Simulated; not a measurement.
**Compressing LiHS: a fit and a missing row**

LiHS, Ama2, a = 6.104 Å, b = 5.515 Å, c = 5.425 Å. The structure is a COD entry; whether it is the stable form wasn't checked. The program: PBEsol, PAW, 420 eV, Γ-centred 4×6×6 mesh on 6 atoms, Gaussian smearing 0.02 eV; no spin polarisation. Shape and atoms are relaxed at each volume; pressure is positive in compression.

```tsv
V (Å³/atom)	P (GPa)
13.394	?
13.850	2.61
14.307	1.61
14.763	0.74
15.220	-0.01
15.677	-0.64
16.133	-1.18
16.742	-1.78
```

**Question.** Take V0 = 15.220 Å³/atom, count pressures from its P0 = -0.01 GPa, fit the third-order Birch–Murnaghan form to the other rows, and predict the missing pressure.

**Answer.** With the Eulerian strain f = ½[(V0/V)^(2/3) − 1] and y = (P − P0)/[3f(1 + 2f)^(5/2)], the form is the line y = B0 + 1.5 B0 (B0′ − 4) f. Rows (f, y): 0.03245, 23.00; 0.02105, 23.14; 0.01027, 23.14; -0.00976, 22.60; -0.01905, 22.56; -0.03078, 22.47. Means f = 0.0006967, y = 22.818; Σ(Δf)² = 0.003004, ΣΔfΔy = 0.03374; the slope is their ratio. y = 22.81 + 11.23 f GPa, so B0 = 22.8 GPa and B0′ = 4 + 2 × (11.23)/(3 × 22.81) = 4.33. At V = 13.394, f = 0.04447, y = 23.309 and P = 3.84 GPa. The run gave 3.54 GPa, so the fit is 0.30 GPa too high, 5.6 % of the span of the series, against an rms of 0.009 GPa on the fitted rows. The row lies outside the fitted range. A fourth-order term fitted to the same rows gives P = 3.80 GPa at this row's volume (the line 3.84, the run 3.54), no gain.

Cost: 8 runs of about 1.9 core-minutes in all, on Intel Xeon 6975P-C (Granite Rapids) (shared hosts).